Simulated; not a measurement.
# TaAl3 (I4/mmm): a series of runs

The runs below take TaAl3 through single point, equation of state, with LDA.

Program: an electronic-structure code. These are calculated values, not measurements. Logs are shortened: lines on timing, memory, paths and dates and some standing lists are left out, and cuts for length are marked.

### 1 The crystal as given

The structure is tetragonal, space group I4/mmm (No. 139). The conventional cell has a = 3.841 Å, b = 3.841 Å, c = 8.540 Å, α = 90.00°, β = 90.00°, γ = 90.00°. Ta (site symmetry 4/mmm) has 12 Al at 2.72 to 2.87 Å as nearest neighbours. Al (site symmetry -4m2) is surrounded by 8 Al at 2.72 to 2.87 Å and 4 Ta at 2.87 Å. Al (site symmetry 4/mmm) is surrounded by 4 Ta at 2.72 Å and 8 Al at 2.87 Å.

### 2 Single point, LDA, 14.81 Å³/atom (volume scaled by 0.94)

Input file input.yaml:

```yaml
crystal:
  lattice:
    - [-1.8813930804, 1.8813930804, 4.1829306428]
    - [1.8813930804, -1.8813930804, 4.1829306428]
    - [1.8813930804, 1.8813930804, -4.1829306428]
  atoms:
    - { symbol: Ta, position: [0.5, 0.5, 0.0] }
    - { symbol: Al, position: [0.25, 0.75, 0.5] }
    - { symbol: Al, position: [0.75, 0.25, 0.5] }
    - { symbol: Al, position: [0.0, 0.0, 0.0] }
kpoints:
  mp_grid: { grid: [10, 10, 10] }
scf:
  occupations: { method: fermi_dirac, width: 0.05 }
hamiltonian:
  xc: lda
  pseudopotentials: { kind: all_electron, lapw: { basis_error: 0.002 } }
output:
  forces: true
  stress: true
  eigenvalues: true
```

Potentials or basis: all-electron LAPW, scalar-relativistic.

Command:

```console
dft run input.yaml --threads 2 --pin off --max-ram 8192MiB --backend cpu --events-out ev --progress --plain --runs-dir out
```

Output:

```text
Warning: RAYON_NUM_THREADS=2 ignored (pool sized by the plan → 2); use --threads N
LAPW: plane waves up to 7.559 Å⁻¹, error target 2.0e-3 eV per atom; small_component_spin mean_spin; Al in spheres of 1.171 Å, 11 of its electrons in bands, Dirac shells []; Ta in spheres of 1.490 Å, 37 of its electrons in bands, Dirac shells [] (how accurate: hamiltonian.pseudopotentials.lapw.basis_error, Limitations)
Engine: dft, aarch64-unknown-linux-gnu
Pseudopotentials: kind: all_electron
Pseudopotential: Ta, LAPW, valence charge 37, lapw/all_electron/scalar/gaussian/Ta, Koelling and Harmon's equation, gaussian nucleus
Pseudopotential: Al, LAPW, valence charge 11, lapw/all_electron/scalar/gaussian/Al, Koelling and Harmon's equation, gaussian nucleus
Functional definition: SPW92
  exchange = slater_x
  correlation = pw_c
Crystal: 4 atoms, lattice volume = 59.224 Å³
Basis set: ecut = 217.69783857042685 eV, 423 PW (Γ), FFT grids on a1+a3, a2+a3, a3, exchange–correlation at level 2
Bands: 42, of which v1, the nominal top of the filled ones, is band 35 counted from 1 (34 counted from 0)
Symmetry: 16 space group operations
Space group: I4/mmm (ITA 139), of the structure as read, at distance tolerance 3.9e-5 Å
k-points: 102 of 1000
Non-local potential: Ta, projectors of the file, none
Non-local potential: Al, projectors of the file, none
Initial density: superposition of atomic densities (chi_scale 0.1, normalization cell, long waves kept (reshape's long-wave potential 0.00 eV rms))
Initial wavefunctions: plane waves of lowest kinetic energy (no species holds an atomic orbital)
Functional: x = slater, c = lda
iter 1 solved again at ethr=5.70e-4 eV; its pass at ethr=1.00e-1 eV (dr2=3.99e-1 eV) is discarded
SCF iter   1: F=—  HF=-444070.125305 eV  |F-HF|=—  |Δ(HF+E_count)|=         —  Δρ=2.53e-2  dr2=4.00e-1  ethr=5.70e-4  ⟨swp⟩=2.2  Hψ=28103  notcnv=0
preconditioner: auto → Resta (q_TF=auto, 2.805 Å⁻¹)  ε∞=3.9  [insulator: Δε(μ)=0.116 eV  Ē_g=15.012 eV  σ=0.050 eV  W_gap=0.52  n_scr=30 (ndim 8)  ℏωp=25.5 eV  f_vac=0.000  D(μ)=0.43/eV (n_scr^D=0)  ε∞_Penn≈3.9]
SCF iter   2: F=—  HF=-444069.938195 eV  |F-HF|=—  |Δ(HF+E_count)|=   1.87e-1  Δρ=1.56e-2  dr2=1.95e-1  ethr=5.70e-4  ⟨swp⟩=2.0  Hψ=12850  notcnv=0
preconditioner: auto → Kerker (q_TF=auto, 2.805 Å⁻¹)  [metal: Δε(μ)=0.093 eV  Ē_g=15.542 eV  σ=0.050 eV  W_gap=0.44  n_scr=30 (ndim 8)  ℏωp=25.5 eV  f_vac=0.000  D(μ)=0.43/eV (n_scr^D=0)]
SCF iter   3: F=—  HF=-444069.906318 eV  |F-HF|=—  |Δ(HF+E_count)|=   3.19e-2  Δρ=6.85e-3  dr2=2.23e-2  ethr=2.78e-4  ⟨swp⟩=2.0  Hψ=12852  notcnv=0
SCF iter   4: F=—  HF=-444069.862771 eV  |F-HF|=—  |Δ(HF+E_count)|=   4.35e-2  Δρ=2.89e-3  dr2=5.03e-3  ethr=3.19e-5  ⟨swp⟩=2.0  Hψ=12159  notcnv=0
iter 5 solved again at ethr=2.47e-7 eV; its pass at ethr=7.19e-6 eV (dr2=1.73e-4 eV) is discarded
SCF iter   5: F=—  HF=-444069.862748 eV  |F-HF|=—  |Δ(HF+E_count)|=         —  Δρ=5.39e-4  dr2=1.72e-4  ethr=2.47e-7  ⟨swp⟩=2.0  Hψ=20948  notcnv=0
the basis was enlarged: its passes take 161.1 KiB over the memory plan, 2 of 2 planned eigensolver slots
SCF iter   6: F=—  HF=-444069.862600 eV  |F-HF|=—  |Δ(HF+E_count)|=   1.48e-4  Δρ=2.86e-4  dr2=4.82e-5  ethr=2.46e-7  ⟨swp⟩=2.0  Hψ=12157  notcnv=0
SCF iter   7: F=—  HF=-444069.862598 eV  |F-HF|=—  |Δ(HF+E_count)|=   1.79e-6  Δρ=1.00e-4  dr2=6.06e-6  ethr=6.88e-8  ⟨swp⟩=2.0  Hψ=12157  notcnv=0
SCF iter   8: F=—  HF=-444069.862598 eV  |F-HF|=—  |Δ(HF+E_count)|=   2.12e-7  Δρ=4.48e-5  dr2=2.99e-6  ethr=8.65e-9  ⟨swp⟩=2.0  Hψ=12157  notcnv=0
SCF iter   9: F=—  HF=-444069.862598 eV  |F-HF|=—  |Δ(HF+E_count)|=   7.39e-7  Δρ=1.44e-5  dr2=2.85e-7  ethr=4.27e-9  ⟨swp⟩=2.0  Hψ=12157  notcnv=0
SCF iter  10: F=-444069.862597 eV  HF=-444069.862597 eV  |F-HF|=5.12e-9  |Δ(HF+E_count)|=   6.04e-8  Δρ=3.16e-6  dr2=9.12e-9  ethr=4.07e-10  ⟨swp⟩=2.0  Hψ=12157  notcnv=0
SCF 1 converged in 10 iterations: F = -444069.862597 eV  dr2 = 9.12e-9
SCF converged after 10 iterations
Free energy (F): -444069.862597 eV
Harris-Foulkes:  -444069.862597 eV  (|F-HF|=5.12e-9)
Internal energy: -444069.857571 eV  (E = F + TS)
E sigma→0 (E₀):  -444069.860084 eV
Entropy (-TS):   -0.005027 eV (-1.257 meV/atom)
Fermi energy:    15.825985 eV
--- Per-component energies (eV) ---
  E_band       = -3488.402856
  E_kinetic    = 493304.484735
  E_xc         = -9822.095821
  E_electrostatic = -927552.246485  (all electrons and nuclei)
  E_smearing   = -0.005027  (= −TS)
  E_closure    = 0.000000  (closes the sum)
  E_atoms      = -444045.204840  (free atoms, spherical and without spin; not in F)
  Σ components = -444069.862597   (vs F -444069.862597, Δ=0.00e0)
  Basis errors (estimates in eV, not in F): energy 6.8e-4 per atom: plane waves 5.9e-4 (3.2e-4 summed), levels above the bands 5.1e-54, relativity 6.6e-9, radial functions 9.0e-5, core shells 4.1e-7; eigenvalues (radial functions only) 3.6e-6; not estimated: angular momenta, meshes, grids; target (lapw.basis_error) 2.0e-3; muffin-tin radii Al 1.171 Å, Ta 1.490 Å
--- Forces (eV/Å), atoms counted from 1 ---
  atom   1  Ta    -0.00000000     0.00000000     0.00000000
  atom   2  Al     0.00000000     0.00000000     0.00000000
  atom   3  Al     0.00000000     0.00000000     0.00000000
  atom   4  Al    -0.00000000     0.00000000    -0.00000000
  max |Σ_I F_I| component: 1.73e-18 eV/Å
--- Stress (GPa, compression-positive) ---
        3.858862      -0.000000       0.000000
       -0.000000       3.858862       0.000000
        0.000000       0.000000       3.785831
  P = ⅓ Tr σ = 3.8345 GPa (38.345 kbar)
--- Band table (eV; the first three rows and the last of 102) ---
  k-point 0: bands = ["-200.2380", "-200.1971", "-200.1857", "-200.1762", "-200.1762", "-86.3397", "-86.1846", "-86.1788", "-51.6073", "-48.5857", "-48.5147", "-48.5147", "-48.3993", "-48.3993", "-48.3728", "-48.3728", "-48.3629", "-48.3582", "-18.2578", "-18.2578", "-18.0863", "-3.5317", "-3.5317", "-3.4954", "-3.4688", "-3.4667", "-3.4667", "-3.4603", "4.5731", "11.6672", "12.7653", "12.7794", "13.4827", "13.4827", "15.9814", "17.2865", "17.2865", "17.8145", "17.9039", "20.5243", "21.0766", "21.0766"]
  k-point 1: bands = ["-200.2380", "-200.1971", "-200.1857", "-200.1762", "-200.1762", "-86.3397", "-86.1843", "-86.1791", "-51.6072", "-48.5857", "-48.5148", "-48.5146", "-48.3996", "-48.3966", "-48.3756", "-48.3726", "-48.3627", "-48.3584", "-18.2642", "-18.2630", "-18.0854", "-3.5318", "-3.5317", "-3.4950", "-3.4685", "-3.4670", "-3.4668", "-3.4605", "4.8126", "11.8855", "12.2876", "12.7215", "12.9159", "14.0212", "14.8786", "17.5578", "17.5704", "17.7061", "18.6467", "20.7475", "21.1358", "21.6340"]
  k-point 2: bands = ["-200.2380", "-200.1971", "-200.1857", "-200.1762", "-200.1762", "-86.3397", "-86.1836", "-86.1798", "-51.6068", "-48.5856", "-48.5150", "-48.5145", "-48.4002", "-48.3894", "-48.3829", "-48.3720", "-48.3622", "-48.3590", "-18.2800", "-18.2767", "-18.0832", "-3.5320", "-3.5318", "-3.4940", "-3.4678", "-3.4675", "-3.4671", "-3.4610", "5.5107", "11.7866", "11.9096", "12.4440", "12.6617", "13.2694", "14.3995", "17.5321", "17.6971", "18.1043", "19.9923", "20.0718", "21.0171", "21.6749"]
  k-point 101: bands = ["-200.2380", "-200.1971", "-200.1857", "-200.1762", "-200.1762", "-86.3397", "-86.1846", "-86.1788", "-51.6076", "-48.5852", "-48.5149", "-48.5149", "-48.3991", "-48.3991", "-48.3729", "-48.3729", "-48.3631", "-48.3582", "-18.2583", "-18.2583", "-18.0941", "-3.5317", "-3.5317", "-3.4949", "-3.4684", "-3.4671", "-3.4671", "-3.4606", "6.7865", "6.9156", "12.2129", "14.4604", "14.4992", "14.4992", "15.7539", "15.7539", "16.2006", "18.8367", "21.3140", "21.6479", "21.7364", "21.7364"]
```

Wall time 25 s (2 threads of Arm Neoverse V2, shared host); peak memory 0.59 GiB.

Results:

* Free energy: -444069.8626 eV
* Pressure: 3.8 GPa
* Band gap on the k mesh: none (metal or under the smearing width)

### 3 Single point, LDA, 15.12 Å³/atom (volume scaled by 0.96)

Changes to input.yaml since step 2:

```diff
@@ -2,5 +2,5 @@
   lattice:
-    - [-1.8813930804, 1.8813930804, 4.1829306428]
-    - [1.8813930804, -1.8813930804, 4.1829306428]
-    - [1.8813930804, 1.8813930804, -4.1829306428]
+    - [-1.894642764, 1.894642764, 4.2123888714]
+    - [1.894642764, -1.894642764, 4.2123888714]
+    - [1.894642764, 1.894642764, -4.2123888714]
   atoms:
```

Potentials or basis: all-electron LAPW, scalar-relativistic.

Command:

```console
dft run input.yaml --threads 2 --pin off --max-ram 8192MiB --backend cpu --events-out ev --progress --plain --runs-dir out
```

Run time: 23 s. Hardware: 2 threads of Arm Neoverse V2, shared host; peak memory 0.59 GiB.

The run converged. Its results:

* Free energy: -444069.8798 eV
* Pressure: 0.6 GPa
* Band gap on the k mesh: none (metal or under the smearing width)

### 4 Single point, LDA, 15.44 Å³/atom (volume scaled by 0.98)

Changes to input.yaml since step 3:

```diff
@@ -2,5 +2,5 @@
   lattice:
-    - [-1.894642764, 1.894642764, 4.2123888714]
-    - [1.894642764, -1.894642764, 4.2123888714]
-    - [1.894642764, 1.894642764, -4.2123888714]
+    - [-1.9077096787, 1.9077096787, 4.2414407472]
+    - [1.9077096787, -1.9077096787, 4.2414407472]
+    - [1.9077096787, 1.9077096787, -4.2414407472]
   atoms:
```

Command:

```console
dft run input.yaml --threads 2 --pin off --max-ram 8192MiB --backend cpu --events-out ev --progress --plain --runs-dir out
```

It took 22 s on 2 threads of Arm Neoverse V2, shared host; peak memory 0.59 GiB.

Results (log left out):

- Free energy: -444069.8731 eV
- Pressure: -2.3 GPa
- Band gap on the k mesh: none (metal or under the smearing width)

### 5 Single point, LDA, 15.75 Å³/atom

Changes to input.yaml since step 4:

```diff
@@ -2,5 +2,5 @@
   lattice:
-    - [-1.9077096787, 1.9077096787, 4.2414407472]
-    - [1.9077096787, -1.9077096787, 4.2414407472]
-    - [1.9077096787, 1.9077096787, -4.2414407472]
+    - [-1.9206, 1.9206, 4.2701]
+    - [1.9206, -1.9206, 4.2701]
+    - [1.9206, 1.9206, -4.2701]
   atoms:
```

Command:

```console
dft run input.yaml --threads 2 --pin off --max-ram 8192MiB --backend cpu --events-out ev --progress --plain --runs-dir out
```

Run time: 23 s. Hardware: 2 threads of Arm Neoverse V2, shared host; peak memory 0.59 GiB.

Results (log left out):

```yaml
Free_energy: -444069.8447 eV
Pressure: -4.9 GPa
Band_gap_on_the_k_mesh: none (metal or under the smearing width)
```

### 6 Single point, LDA, 16.07 Å³/atom (volume scaled by 1.02)

Changes to input.yaml since step 5:

```diff
@@ -2,5 +2,5 @@
   lattice:
-    - [-1.9206, 1.9206, 4.2701]
-    - [1.9206, -1.9206, 4.2701]
-    - [1.9206, 1.9206, -4.2701]
+    - [-1.933319576, 1.933319576, 4.2983796321]
+    - [1.933319576, -1.933319576, 4.2983796321]
+    - [1.933319576, 1.933319576, -4.2983796321]
   atoms:
```

Potentials or basis: all-electron LAPW, scalar-relativistic.

Command:

```console
dft run input.yaml --threads 2 --pin off --max-ram 8192MiB --backend cpu --events-out ev --progress --plain --runs-dir out
```

Run time: 22 s. Hardware: 2 threads of Arm Neoverse V2, shared host; peak memory 0.58 GiB.

The run converged. Its results:

```
Free energy            : -444069.7969 eV
Pressure               : -7.2 GPa
Band gap on the k mesh : none (metal or under the smearing width)
```

### 7 Single point, LDA, 16.38 Å³/atom (volume scaled by 1.04)

Changes to input.yaml since step 6:

```diff
@@ -2,5 +2,5 @@
   lattice:
-    - [-1.933319576, 1.933319576, 4.2983796321]
-    - [1.933319576, -1.933319576, 4.2983796321]
-    - [1.933319576, 1.933319576, -4.2983796321]
+    - [-1.945873951, 1.945873951, 4.3262919703]
+    - [1.945873951, -1.945873951, 4.3262919703]
+    - [1.945873951, 1.945873951, -4.3262919703]
   atoms:
```

Command:

```console
dft run input.yaml --threads 2 --pin off --max-ram 8192MiB --backend cpu --events-out ev --progress --plain --runs-dir out
```

It took 22 s on 2 threads of Arm Neoverse V2, shared host; peak memory 0.59 GiB.

Results (log left out):

```yaml
Free_energy: -444069.7316 eV
Pressure: -9.3 GPa
Band_gap_on_the_k_mesh: none (metal or under the smearing width)
```

### 8 Single point, LDA, 16.70 Å³/atom (volume scaled by 1.06)

Changes to input.yaml since step 7:

```diff
@@ -2,5 +2,5 @@
   lattice:
-    - [-1.945873951, 1.945873951, 4.3262919703]
-    - [1.945873951, -1.945873951, 4.3262919703]
-    - [1.945873951, 1.945873951, -4.3262919703]
+    - [-1.9582683867, 1.9582683867, 4.353848713]
+    - [1.9582683867, -1.9582683867, 4.353848713]
+    - [1.9582683867, 1.9582683867, -4.353848713]
   atoms:
```

Command:

```console
dft run input.yaml --threads 2 --pin off --max-ram 8192MiB --backend cpu --events-out ev --progress --plain --runs-dir out
```

Run time: 24 s. Hardware: 2 threads of Arm Neoverse V2, shared host; peak memory 0.58 GiB.

Results (log left out):

```
Free energy            : -444069.6506 eV
Pressure               : -11.2 GPa
Band gap on the k mesh : none (metal or under the smearing width)
```

### 9 Equation of state, LDA

Potentials or basis: all-electron LAPW, scalar-relativistic.

This step only gathers the single runs of the series.

Results:

```
Equilibrium volume                        : 15.18 Å³/atom
Bulk modulus at fixed shape and positions : 144 GPa
Pressure derivative of the bulk modulus   : 4.1
```

Energy against volume, from the lowest point:
| volume (Å³/atom) | energy (meV/atom) |
| --- | --- |
| 14.806 | 4.31 |
| 15.121 | 0.00 |
| 15.436 | 1.69 |
| 15.751 | 8.78 |
| 16.066 | 20.73 |
| 16.381 | 37.05 |
| 16.696 | 57.32 |

Caveat: the cell was scaled at fixed shape and fractional positions, which overstates the stiffness of a crystal with free parameters, most of all of layers and chains. The run has no spin-orbit coupling, so splittings on Ta are missing.
